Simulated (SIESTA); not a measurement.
# InP in SIESTA: the effect of functional

Crystal: InP.

```xyz
4
Lattice="4.1681 0.0000 0.0000 -2.0841 3.6097 0.0000 0.0000 0.0000 6.8400" Properties=species:S:1:pos:R:3 pbc="T T T"
In    0.0000    2.4065    0.0013
In    2.0841    1.2032    3.4213
P     0.0000    2.4065    2.5637
P     2.0841    1.2032    5.9837
```

Measurements of this composition are mostly on another form, of space group No. 216.

Alike in all runs:

- Program: SIESTA 5.4.2
- Task: band structure
- Basis: DZP (energy shift 0.003 Ry; two zetas on semicore shells)
- Grid cutoff: 500 Ry
- Energy shift: 0.003 Ry
- k mesh: 7 × 7 × 4
- Occupations: fermi-dirac, width 0.05 eV
- Spin: no spin polarisation

```tsv
functional	potentials or basis	gap on the mesh (eV)	pressure (GPa)
AM05	PseudoDojo 0.4 standard (PBEsol files)	0.71	-0.3
BLYP	PseudoDojo 0.4 standard (PBE files)	0.64	5.4
vdW-DF-cx	PseudoDojo 0.4 standard (PBE files)	?	?
```

Question: What does the run with functional vdW-DF-cx give?

Answer: gap on the mesh 0.64 eV; pressure 0.4 GPa.

Caveats: the potentials were made for another functional, which shifts forces and pressure; spin-orbit coupling is left out, which moves the levels of the heavy elements; the basis of atomic orbitals isn't converged, which shifts pressures, moduli and gaps.

Wall times with 4 atoms in the input: BLYP band structure, 51 s; AM05 band structure, 52 s; vdW-DF-cx band structure, 71 s. They ran on one thread of Arm Neoverse V2. Launch command of the longest: `siesta < InP.fdf > InP.out 2>&1`. The times give a sense of scale, and aren't a controlled comparison. The hosts were shared with other jobs, which can slow a run.
